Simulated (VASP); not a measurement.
# NaFeAs (P4/nmm) in VASP: notebook

The runs below take NaFeAs through relaxation of cell and atoms, with LDA.

Program: VASP 6.6.1. These are calculated values, not measurements. Logs are shortened: lines on timing, memory, paths and dates and some standing lists are left out, and cuts for length are marked.

## 1. Starting point

Symmetry: P4/nmm, No. 129, tetragonal system. The conventional cell has a = 3.877 Å, b = 3.877 Å, c = 7.322 Å, α = 90.00°, β = 90.00°, γ = 90.00°. Around Na (site symmetry 4mm) lie 5 As at 2.94 to 3.14 Å and 4 Fe at 3.26 Å. Fe (site symmetry -4m2) has 4 As at 2.49 Å and 4 Fe at 2.74 Å as nearest neighbours. Around As (site symmetry 4mm) lie 4 Fe at 2.49 Å.

The cell is a database's computed one.

## 2. Relaxation of cell and atoms, LDA, collinear spin, ferromagnetic start

File INCAR:

```
PREC = Accurate ; ENCUT = 600
EDIFF = 1E-6 ; ISMEAR = 1
SIGMA = 0.1 ; LREAL = F
LASPH = T ; NELM = 150
ALGO = Normal ; ISIF = 3
LWAVE = F ; LCHARG = F
ISPIN = 2 ; MAGMOM = 0 0 4 4 0 0
LORBIT = 11 ; LMAXMIX = 4
GGA = CA ; IBRION = 2
NSW = 90 ; EDIFFG = -0.01
AMIX = 0.2 ; BMIX = 1E-4
AMIX_MAG = 0.8 ; BMIX_MAG = 1E-4
KPAR = 2
```

File KPOINTS:

```
Automatic mesh
0
Gamma
  10 10 6
```

File POSCAR:

```
NaFeAs
1.0
    3.8767677200      0.0000000000      0.0000000000
    0.0000000000      3.8767677200      0.0000000000
    0.0000000000      0.0000000000      7.3221662300
Na Fe As
2 2 2
Direct
    0.0000000000      0.5000000000      0.3571843000
    0.5000000000      0.0000000000      0.6428157000
    0.0000000000      0.0000000000      0.0000000000
    0.5000000000      0.5000000000      0.0000000000
    0.5000000000      0.0000000000      0.2137191700
    0.0000000000      0.5000000000      0.7862808300
```

Potentials or basis: VASP PAW LDA potentials, release 64 (Na_pv, Fe, As).

Command:

```
cat potpaw_LDA.64/Na_pv/POTCAR potpaw_LDA.64/Fe/POTCAR potpaw_LDA.64/As/POTCAR > POTCAR
mpirun -np 2 vasp_std > vasp.out
```

OUTCAR:

```text
PREC = Accurate
   ENCUT = 600
   EDIFF = 1E-6
   ISMEAR = 1
   LREAL = F
   LASPH = T
   NELM = 150
   ISIF = 3
   ISPIN = 2
   LORBIT = 11
   GGA = CA
   IBRION = 2
   NSW = 90
   EDIFFG = -0.01
   AMIX = 0.2
   AMIX_MAG = 0.8

 ion  position               nearest neighbor table
   1  0.000  0.500  0.357-
   2  0.500  0.000  0.643-
   3  0.000  0.000  0.000-   5 2.49   6 2.49   6 2.49   5 2.49   4 2.74   4 2.74   4 2.74   4 2.74

   4  0.500  0.500  0.000-   5 2.49   6 2.49   5 2.49   6 2.49   3 2.74   3 2.74   3 2.74   3 2.74

   5  0.500  0.000  0.214-   3 2.49   4 2.49   4 2.49   3 2.49
   6  0.000  0.500  0.786-   3 2.49   4 2.49   3 2.49   4 2.49

  LATTYP: Found a simple tetragonal cell.
 ALAT       =     3.8767677200
 C/A-ratio  =     1.8887296735

  Lattice vectors:

 A1 = (   3.8767677200,   0.0000000000,   0.0000000000)
 A2 = (   0.0000000000,   3.8767677200,   0.0000000000)
 A3 = (   0.0000000000,   0.0000000000,   7.3221662300)

Analysis of symmetry for initial positions (statically):
=====================================================================
 Subroutine PRICEL returns:
 Original cell was already a primitive cell.

 Routine SETGRP: Setting up the symmetry group for a
 simple tetragonal supercell.

 Subroutine GETGRP returns: Found 16 space group operations
 (whereof  8 operations were pure point group operations)
 out of a pool of 16 trial point group operations.

The static configuration has the point symmetry D_2d.
 The point group associated with its full space group is D_4h.

Analysis of symmetry for dynamics (positions and initial velocities):
=====================================================================
 Subroutine PRICEL returns:
 Original cell was already a primitive cell.

 Routine SETGRP: Setting up the symmetry group for a
 simple tetragonal supercell.

 Subroutine GETGRP returns: Found 16 space group operations
 (whereof  8 operations were pure point group operations)
 out of a pool of 16 trial point group operations.

The dynamic configuration has the point symmetry D_2d.
 The point group associated with its full space group is D_4h.

Analysis of structural, dynamic, and magnetic symmetry:
=====================================================================
 Subroutine PRICEL returns:
 Original cell was already a primitive cell.

 Routine SETGRP: Setting up the symmetry group for a
 simple tetragonal supercell.

 Subroutine GETGRP returns: Found 16 space group operations
 (whereof  8 operations were pure point group operations)
 out of a pool of 16 trial point group operations.

The overall configuration has the point symmetry D_2d.
 The point group associated with its full space group is D_4h.

 Subroutine INISYM returns: Found 16 space group operations
 (whereof  8 operations are pure point group operations),
 and found     1 'primitive' translations

----------------------------------------------------------------------------------------

                                     Primitive cell

  volume of cell :     110.0472

  direct lattice vectors                    reciprocal lattice vectors
     3.876767720  0.000000000  0.000000000     0.257946844  0.000000000  0.000000000
     0.000000000  3.876767720  0.000000000     0.000000000  0.257946844  0.000000000
     0.000000000  0.000000000  7.322166230     0.000000000  0.000000000  0.136571606

  length of vectors
     3.876767720  3.876767720  7.322166230     0.257946844  0.257946844  0.136571606

  position of ions in fractional coordinates (direct lattice)
     0.000000000  0.500000000  0.357184300
     0.500000000  0.000000000  0.642815700
     0.000000000  0.000000000  0.000000000
     0.500000000  0.500000000  0.000000000
     0.500000000  0.000000000  0.213719170
     0.000000000  0.500000000  0.786280830

  ion indices of the primitive-cell ions
   primitive index   ion index
                 1           1
                 2           2
                 3           3
[... 35 lines left out ...]
  0.300000  0.000000  0.000000      4.000000
  0.400000  0.000000  0.000000      4.000000
  0.500000  0.000000  0.000000      2.000000
[... 16 lines left out ...]
  0.100000  0.000000  0.166667      8.000000
  0.200000  0.000000  0.166667      8.000000
 [... further k-points ...]
   k-points           NKPTS =     84   k-points in BZ     NKDIM =     84   number of bands    NBANDS=     28
   number of dos      NEDOS =    301   number of ions     NIONS =      6
   total plane-waves  NPLWV =  61440
   dimension x,y,z NGX =    32 NGY =   32 NGZ =   60
   dimension x,y,z NGXF=    64 NGYF=   64 NGZF=  120
   ions per type =               2   2   2
   NGX,Y,Z   is equivalent  to a cutoff of  13.72, 13.72, 13.62 a.u.
   NGXF,Y,Z  is equivalent  to a cutoff of  27.44, 27.44, 27.25 a.u.
 SYSTEM =  unknown system
   PREC   = accura    normal or accurate (medium, high low for compatibility)
   ISTART =      0    job   : 0-new  1-cont  2-samecut
   ICHARG =      2    charge: 1-file 2-atom 10-const
   ISPIN  =      2    spin polarized calculation?
   LNONCOLLINEAR =      F non collinear calculations
   LSORBIT =      F    spin-orbit coupling
   LASPH  =      T    aspherical Exc in radial PAW
   ENCUT  =  600.0 eV  44.10 Ry    6.64 a.u.   7.74  7.74 14.62*2*pi/ulx,y,z
   NELM   =    150;   NELMIN=  2; NELMDL= -5     # of ELM steps
   EDIFF  = 0.1E-05   stopping-criterion for ELM
   LREAL  =      F    real-space projection
   EDIFFG = -.1E-01   stopping-criterion for IOM
   NSW    =     90    number of steps for IOM
   IBRION =      2    ionic relax: 0-MD 1-quasi-New 2-CG
   NFREE  =      1    steps in history (QN), initial steepest desc. (CG)
   ISIF   =      3    stress and relaxation
   ISYM   =      2    0-nonsym 1-usesym 2-fastsym
   POTIM  = 0.5000    time-step for ionic-motion
   TEBEG  =    0.0;   TEEND  =   0.0 temperature during run
   PSTRESS=    0.0 pullay stress
   NELECT =      40.0000    total number of electrons
   NUPDOWN=      -1.0000    fix difference up-down
   EMIN   =  10.00;   EMAX   =-10.00  energy-range for DOS
   EFERMI =   0.00;   METHOD = LEGACY
   ISMEAR =     1;   SIGMA  =   0.10  broadening in eV -4-tet -1-fermi 0-gaus
   EFERMI_NEDOS =   21; number of points for ismear=-14 and -15
   IALGO  =     38    algorithm
   IMIX   =      4    mixing-type and parameters
     AMIX     =   0.20;   BMIX     =  0.00
     AMIX_MAG =   0.80;   BMIX_MAG =  0.00
  volume/ion in A,a.u.               =      18.34       123.77
  Fermi-wavevector in a.u.,A,eV,Ry     =   1.168338  2.207838 18.572134  1.365013
  Thomas-Fermi vector in A             =   2.304826
   LORBIT       =     11    0 simple, 1 ext, 2 COOP (PROOUT), +10 PAW based schemes
   GGA     = CA    functional components
   LHFCALC =     F    Hartree Fock is set to
   AEXX    =    0.0000 exact exchange contribution
   IVDW    =     0    specifies the selected vdW correction
   LEPSILON=     F    determine dielectric tensor
   LRPA    =     F    only Hartree local field effects (RPA)
 conjugate gradient relaxation of ions
 spin polarized calculation
 Methfessel and Paxton  Order N= 1 SIGMA  =   0.10
  energy-cutoff  :      600.00
  volume of cell :      110.05
 maximum number of plane-waves:      3704
 NGX is ok and might be reduce to    32
   NGX = 15   NGY = 15   NGZ = 29

--------------------------------------- Ionic step        1  -------------------------------------------

 number of electron      40.0000003 magnetization       2.8382525

 Free energy of the ion-electron system (eV)
  ---------------------------------------------------
  ext. energy  EPLUGINS =         0.00000000
  ---------------------------------------------------
  free energy    TOTEN  =       -33.43352986 eV

  energy without entropy =      -33.43167131  energy(sigma->0) =      -33.43291034

------------------------ aborting loop because EDIFF is reached ----------------------------------------

  FORCE on cell =-STRESS in cart. coord.  units (eV):
  Direction    XX          YY          ZZ          XY          YZ          ZX
  --------------------------------------------------------------------------------------
  -------------------------------------------------------------------------------------
  Total       -7.4601437     -7.4601437     -7.4045911      0.0000000      0.0000000      0.0000000
  in kB     -108.6122049   -108.6122049   -107.8034154      0.0000000      0.0000000      0.0000000
  external PRESSURE =    -108.3426084 kB  Pullay stress =       0.0000000 kB
[... 101 lines left out ...]
  FREE ENERGIE OF THE ION-ELECTRON SYSTEM (eV)
  ---------------------------------------------------
  free  energy   TOTEN  =       -34.2695392843 eV

  energy  without entropy=      -34.2696351664  energy(sigma->0) =      -34.26957124

[... ionic steps 4 to 14 ...]

--------------------------------------- Ionic step       15  -------------------------------------------

 number of electron      39.9999996 magnetization       0.0000001

------------------------ aborting loop because EDIFF is reached ----------------------------------------
[... 77 lines left out ...]
--------------------------------------- Ionic step       17  -------------------------------------------

 number of electron      39.9999995 magnetization      -0.0000001

 Free energy of the ion-electron system (eV)
  ---------------------------------------------------
  ext. energy  EPLUGINS =         0.00000000
  ---------------------------------------------------
  free energy    TOTEN  =       -34.49936026 eV

  energy without entropy =      -34.49715335  energy(sigma->0) =      -34.49862462

 E-fermi :   4.5507     XC(G=0): -10.5137

 val. band max:        4.5405280675   @ k =   0.1000   0.1000   0.5000
 cond. band min:       4.5555499400   @ k =   0.4000   0.4000   0.1667
 fundamental gap:      0.0150218724
 Fermi energy:         4.5506892951

 spin component 1

 k-point     1 :       0.0000    0.0000    0.0000
  band No.  band energies     occupation
      1     -19.6880      1.00000
      2     -19.6880      1.00000
      3     -19.6634      1.00000
      4     -19.6601      1.00000
      5     -19.6601      1.00000
      6     -19.6320      1.00000
[... 733 lines left out ...]
     27       9.9381      0.00000
     28      10.6457      0.00000

 [... further k-points ...]

 spin component 2

 k-point     1 :       0.0000    0.0000    0.0000
  band No.  band energies     occupation
      1     -19.6880      1.00000
      2     -19.6880      1.00000
      3     -19.6634      1.00000
      4     -19.6601      1.00000
      5     -19.6601      1.00000
      6     -19.6320      1.00000
[... 768 lines left out ...]
  FREE ENERGIE OF THE ION-ELECTRON SYSTEM (eV)
  ---------------------------------------------------
  free  energy   TOTEN  =       -34.4993602599 eV

  energy  without entropy=      -34.4971533491  energy(sigma->0) =      -34.49862462

 reached required accuracy - stopping structural energy minimisation

 total charge

# of ion       s       p       d       tot
------------------------------------------
    1        0.081   6.003   0.000   6.084
    2        0.081   6.003   0.000   6.084
    3        0.434   0.529   6.568   7.530
    4        0.434   0.529   6.568   7.530
    5        1.208   1.639   0.086   2.933
    6        1.208   1.639   0.086   2.933
--------------------------------------------------
tot          3.446  16.342  13.308  33.095

 magnetization (x)

# of ion       s       p       d       tot
------------------------------------------
    1       -0.000   0.000   0.000  -0.000
    2       -0.000   0.000   0.000  -0.000
    3       -0.000  -0.000  -0.000  -0.000
    4       -0.000  -0.000  -0.000  -0.000
    5        0.000   0.000  -0.000   0.000
    6        0.000   0.000  -0.000   0.000
--------------------------------------------------
tot         -0.000   0.000  -0.000  -0.000
```

Wall time 36 min (2 MPI ranks of Intel Xeon 6975P-C (Granite Rapids), shared host); peak memory 0.6 GiB.

Results:

* Free energy: -34.4994 eV
* Relaxed volume: 16.37 Å³/atom
* Relaxed cell: a = 3.829 Å, b = 3.829 Å, c = 6.698 Å, α = 90.00°, β = 90.00°, γ = 90.00°
* Space group after relaxing (to 0.05 Å): P4/nmm (No. 129)
* Energy gained by relaxing: 177.6 meV/atom
* Ionic steps: 17
* Pressure after relaxing: 0.0 GPa
* Largest force after relaxing: 0.008 eV/Å
* Band gap on the k mesh: none (metal or under the smearing width)
* Net moment: 0.00 μB per cell
* Valence electrons inside the program's atomic spheres: Na 6.08; Fe 7.53; As 2.93

Forces in eV/Å, atoms in the order of the input:
```
Na   0.000  0.000 -0.001
Na   0.000  0.000  0.001
Fe   0.000  0.000  0.000
Fe   0.000  0.000  0.000
As   0.000  0.000 -0.008
As   0.000  0.000  0.008
```

The path:
```
step  energy change (eV)  largest force (eV/Å)  pressure (GPa)  volume (Å³)
   1              0.0000                1.7832          -10.83       110.05
   2             -0.8061                0.5696            5.12        91.45
   3             -0.8360                1.0221            1.43        93.89
   4             -0.9783                0.1579            3.44        93.75
   5             -0.9942                0.3115            4.66        93.65
   6             -1.0534                0.1650           -1.38        99.24
   7             -1.0597                0.1411           -0.09        97.86
   8             -1.0597                0.1393            0.03        97.77
   9             -1.0612                0.1199            0.01        97.80
  10             -1.0644                0.0631            0.01        97.88
  11             -1.0649                0.0502            0.15        98.05
  12             -1.0657                0.0035            0.16        97.98
  13             -1.0654                0.0553           -0.37        98.45
  14             -1.0657                0.0211           -0.01        98.13
  15             -1.0657                0.0225           -0.05        98.15
  16             -1.0657                0.0214           -0.03        98.14
  17             -1.0658                0.0076           -0.04        98.21
```

Final structure:
```
Na Fe As
1.0
     3.82911    0.00000    0.00000
     0.00000    3.82911    0.00000
     0.00000    0.00000    6.69803
Na Fe As
2 2 2
Cartesian
  0.0000 1.9146 2.3344
  1.9146 0.0000 4.3636
  0.0000 0.0000 0.0000
  1.9146 1.9146 0.0000
  1.9146 3.8291 1.2592
  0.0000 1.9146 5.4388
```

Levels at points of the mesh, in eV from the Fermi level:
Spin up:
| k point | band 18 | band 19 | band 20 | band 21 | band 22 | band 23 |
| --- | --- | --- | --- | --- | --- | --- |
| (0.00, 0.00, 0.00) | 0.08 | 0.23 | 0.23 | 0.79 | 1.83 | 2.06 |
| (0.50, 0.00, 0.00) | -1.03 | -0.58 | -0.58 | 0.66 | 0.66 | 2.27 |
| (0.50, 0.50, 0.00) | -1.65 | -0.44 | -0.44 | -0.20 | -0.20 | 1.02 |
| (0.00, 0.00, 0.50) | 0.01 | 0.08 | 0.25 | 0.25 | 0.79 | 2.92 |
| (0.50, 0.00, 0.50) | -0.99 | -0.78 | -0.78 | 1.63 | 1.63 | 2.29 |
| (0.50, 0.50, 0.50) | -1.56 | -0.60 | -0.60 | -0.20 | -0.20 | 1.17 |
Spin down:
```
           k point  band 16  band 17  band 18  band 19  band 20  band 21  band 22  band 23  band 24  band 25
(0.00, 0.00, 0.00)    -0.71    -0.66     0.08     0.23     0.23     0.79     1.83     2.06     3.24     3.24
(0.50, 0.00, 0.00)    -1.25    -1.03    -1.03    -0.58    -0.58     0.66     0.66     2.27     2.27     4.66
(0.50, 0.50, 0.00)    -1.88    -1.65    -1.65    -0.44    -0.44    -0.20    -0.20     1.02     1.02     3.18
(0.00, 0.00, 0.50)    -0.62    -0.31     0.01     0.08     0.25     0.25     0.79     2.92     2.92     4.25
(0.50, 0.00, 0.50)    -1.25    -0.99    -0.99    -0.78    -0.78     1.63     1.63     2.29     2.29     2.75
(0.50, 0.50, 0.50)    -1.68    -1.56    -1.56    -0.60    -0.60    -0.20    -0.20     1.17     1.17     4.17
```

Caveat: the starting moments collapsed, and a magnetic state may lie lower.

## 3. Relaxation of cell and atoms, LDA, collinear spin, ferromagnetic start

This run uses another cell than the first one, of 16.37 Å³/atom, 0.892 times its volume.

INCAR: that of step 2 with these lines changed.

```diff
@@ -1,3 +1,3 @@
 PREC = Accurate ; ENCUT = 600
-EDIFF = 1E-6 ; ISMEAR = 1
+EDIFF = 1E-7 ; ISMEAR = 1
 SIGMA = 0.1 ; LREAL = F
@@ -9,3 +9,3 @@
 GGA = CA ; IBRION = 2
-NSW = 90 ; EDIFFG = -0.01
+NSW = 90 ; EDIFFG = -0.005
 AMIX = 0.2 ; BMIX = 1E-4
```

KPOINTS is that of step 2.

File POSCAR:

```
NaFeAs                                  
1.0
    3.8291100970      0.0000000000     -0.0000000000
   -0.0000000000      3.8291100970      0.0000000000
   -0.0000000000      0.0000000000      6.6980270331
  Na              Fe              As            
     2     2     2
Direct
     0.0000000000000000    0.5000000000000000    0.3485241132802896
     0.5000000000000000    0.0000000000000000    0.6514758867197101
     0.0000000000000000    0.0000000000000000    0.0000000000000000
     0.5000000000000000    0.5000000000000000    0.0000000000000000
     0.5000000000000000    1.0000000000000000    0.1879976245038396
     0.0000000000000000    0.5000000000000000    0.8120023754961606
```

Potentials or basis: VASP PAW LDA potentials, release 64 (Na_pv, Fe, As).

Command:

```
cat potpaw_LDA.64/Na_pv/POTCAR potpaw_LDA.64/Fe/POTCAR potpaw_LDA.64/As/POTCAR > POTCAR
mpirun -np 2 vasp_std > vasp.out
```

Run time: 5.3 min. Hardware: 2 MPI ranks of Intel Xeon 6975P-C (Granite Rapids), shared host; peak memory 0.51 GiB.

The run converged. Its results:

```
Free energy                                           : -34.4972 eV
Energy gained by relaxing                             : 0.0 meV/atom
Ionic steps                                           : 4
Pressure after relaxing                               : 0.0 GPa
Band gap on the k mesh                                : none (metal or under the smearing width)
Net moment                                            : 0.00 μB per cell
Valence electrons inside the program's atomic spheres : Na 6.08; Fe 7.53; As 2.93
```

Final structure:
```xyz
6
Lattice="3.8284 0.0000 0.0000 0.0000 3.8284 0.0000 0.0000 0.0000 6.7001" Properties=species:S:1:pos:R:3 pbc="T T T"
Na    0.0000    1.9142    2.3350
Na    1.9142    0.0000    4.3650
Fe    3.8284    0.0000    0.0000
Fe    1.9142    1.9142    0.0000
As    1.9142    0.0000    1.2590
As    0.0000    1.9142    5.4411
```

Levels at points of the mesh, in eV from the Fermi level:
Spin up:
| k point | band 16 | band 17 | band 18 | band 19 | band 20 | band 21 | band 22 | band 23 | band 24 | band 25 |
| --- | --- | --- | --- | --- | --- | --- | --- | --- | --- | --- |
| (0.00, 0.00, 0.00) | -0.71 | -0.66 | 0.08 | 0.23 | 0.23 | 0.79 | 1.83 | 2.05 | 3.24 | 3.24 |
| (0.50, 0.00, 0.00) | -1.25 | -1.03 | -1.03 | -0.58 | -0.58 | 0.66 | 0.66 | 2.27 | 2.27 | 4.66 |
| (0.50, 0.50, 0.00) | -1.88 | -1.65 | -1.65 | -0.44 | -0.44 | -0.20 | -0.20 | 1.02 | 1.02 | 3.18 |
| (0.00, 0.00, 0.50) | -0.62 | -0.31 | 0.01 | 0.08 | 0.25 | 0.25 | 0.79 | 2.92 | 2.92 | 4.25 |
| (0.50, 0.00, 0.50) | -1.25 | -0.99 | -0.99 | -0.78 | -0.78 | 1.63 | 1.63 | 2.29 | 2.29 | 2.75 |
| (0.50, 0.50, 0.50) | -1.68 | -1.56 | -1.56 | -0.60 | -0.60 | -0.20 | -0.20 | 1.17 | 1.17 | 4.17 |
Spin down:
| k point | band 17 | band 18 | band 19 | band 20 | band 21 | band 22 | band 23 | band 24 |
| --- | --- | --- | --- | --- | --- | --- | --- | --- |
| (0.00, 0.00, 0.00) | -0.66 | 0.08 | 0.23 | 0.23 | 0.79 | 1.83 | 2.05 | 3.24 |
| (0.50, 0.00, 0.00) | -1.03 | -1.03 | -0.58 | -0.58 | 0.66 | 0.66 | 2.27 | 2.27 |
| (0.50, 0.50, 0.00) | -1.65 | -1.65 | -0.44 | -0.44 | -0.20 | -0.20 | 1.02 | 1.02 |
| (0.00, 0.00, 0.50) | -0.31 | 0.01 | 0.08 | 0.25 | 0.25 | 0.79 | 2.92 | 2.92 |
| (0.50, 0.00, 0.50) | -0.99 | -0.99 | -0.78 | -0.78 | 1.63 | 1.63 | 2.29 | 2.29 |
| (0.50, 0.50, 0.50) | -1.56 | -1.56 | -0.60 | -0.60 | -0.20 | -0.20 | 1.17 | 1.17 |

Caveat: the starting moments collapsed, and a magnetic state may lie lower.
